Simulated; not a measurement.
# LaGaO3 (R-3c): equation of state and elastic constants

One table from this session's results is given with a row withheld; the runs are named, their logs left out.

Computed with an electronic-structure code (DFT r²SCAN, scalar-relativistic, plane waves, PAW, unless a step's input says otherwise).

1 further run of the same task is left out (it didn't finish).

## The structure to begin with

The structure is trigonal, space group R-3c (No. 167). Conventional cell: a = 5.531 Å, b = 5.531 Å, c = 13.352 Å, α = 90.00°, β = 90.00°, γ = 120.00°. Around La (site symmetry 32) lie 9 O at 2.43 to 2.76 Å. Ga (site symmetry -3) is surrounded by 6 O at 1.97 Å. O (site symmetry 2) is surrounded by 2 Ga at 1.97 Å and 3 La at 2.43 to 2.76 Å.

Structure file:

```
CELL_PARAMETERS angstrom
2.76534 1.59657 4.45065
-2.76534 1.59657 4.45065
0.00000 -3.19314 4.45065
ATOMIC_POSITIONS crystal
La 0.25000 0.25000 0.25000
La 0.75000 0.75000 0.75000
Ga 0.00000 0.00000 0.00000
Ga 0.50000 0.50000 0.50000
O 0.81081 0.68919 0.25000
O 0.25000 0.81081 0.68919
O 0.68919 0.25000 0.81081
O 0.18919 0.31081 0.75000
O 0.75000 0.18919 0.31081
O 0.31081 0.75000 0.18919
```

This cell comes from an earlier session at r²SCAN: 11.790 Å³/atom at -0.02 GPa, on a 4×4×4 mesh.

Volume factors to run: 0.980, 1.020, 0.960, 1.040, 1.070.

Set-up of the first run:

The input, input.yaml:

```yaml
crystal:
  lattice:
    - [2.7467774015, 1.5858526722, 4.4207759554]
    - [-2.7467774015, 1.5858526722, 4.4207759554]
    - [0.0, -3.1717053443, 4.4207759554]
  atoms:
    - { symbol: La, position: [0.25, 0.25, 0.25] }
    - { symbol: La, position: [0.75, 0.75, 0.75] }
    - { symbol: Ga, position: [0.0, 0.0, 0.0] }
    - { symbol: Ga, position: [0.5, 0.5, 0.5] }
    - { symbol: O, position: [0.8108087794, 0.6891912206, 0.25] }
    - { symbol: O, position: [0.25, 0.8108087794, 0.6891912206] }
    - { symbol: O, position: [0.6891912206, 0.25, 0.8108087794] }
    - { symbol: O, position: [0.1891912206, 0.3108087794, 0.75] }
    - { symbol: O, position: [0.75, 0.1891912206, 0.3108087794] }
    - { symbol: O, position: [0.3108087794, 0.75, 0.1891912206] }
basis:
  ecutwfc: 500
  ecutrho_ratio: 4
kpoints:
  mp_grid: { grid: [4, 4, 4] }
hamiltonian:
  xc: r2scan
scf:
  occupations: { method: gaussian, width: 0.05 }
output:
  forces: true
  stress: true
  eigenvalues: true
relax:
  f_tol: 0.01
  max_steps: 40
  cell: { stress_tol: 0.1, fix: [volume] }
```

The run is started by

```console
> dft run input.yaml --threads 4 --pin off --max-ram 8192MiB --backend cpu --events-out ev --progress --plain --runs-dir out
```

Among the steps run: Scaling the volume by 0.980; Volume × 1.020; Volume × 0.960; Volume × 1.040; Scaling the volume by 1.070.

One table of the session follows, with a row left open; its other results are not shown here.

| volume (Å³/atom) | energy (meV/atom) | pressure (GPa) | gap (eV) |
| --- | --- | --- | --- |
| 11.318 | 11.89 | 8.39 | 4.96 |
| 11.554 | 2.86 | 3.97 | 4.71 |
| 11.790 | 0.00 | -0.02 | 4.46 |
| 12.026 | ? | ? | ? |
| 12.261 | 10.25 | -6.70 | 4.00 |
| 12.615 | 29.74 | -10.83 | 3.69 |

Q: Estimate the row for volume (Å³/atom) = 12.026 from the others.

Worked estimate for «energy (meV/atom)». A straight line through the neighbours (11.790, 0.00) and (12.261, 10.25) gives 0.00 + (10.25 − 0.00) × (12.026 − 11.790) / (12.261 − 11.790) = 5.14; a parabola fitted to 4 rows on both sides gives 2.78.

**Answer.** energy (meV/atom): 2.66; pressure (GPa): -3.55; gap (eV): 4.23. In «energy (meV/atom)» the line misses by +2.48 and the parabola by +0.12.

volume (Å³/atom), energy (meV/atom) and a bar:
```
    11.32       11.9 ############
    11.55        2.9 ###
    11.79        0.0 
    12.03        2.7 ###
    12.26       10.3 ##########
    12.62       29.7 ##############################
```

To keep in mind: Warnings in the runs' records: elastic relaxation far from harmonic.

Wall times with 10 atoms in the input, where recorded: r2SCAN single point, 8 s; r2SCAN fixed-volume relaxation (5 runs), 7 to 9.5 s each; r2SCAN elastic-constant run, 2.4 min. They ran on 4 threads of Intel Xeon 6975P-C (Granite Rapids). The times give a sense of scale, and aren't a controlled comparison. The hosts were shared, and the program was a development build.
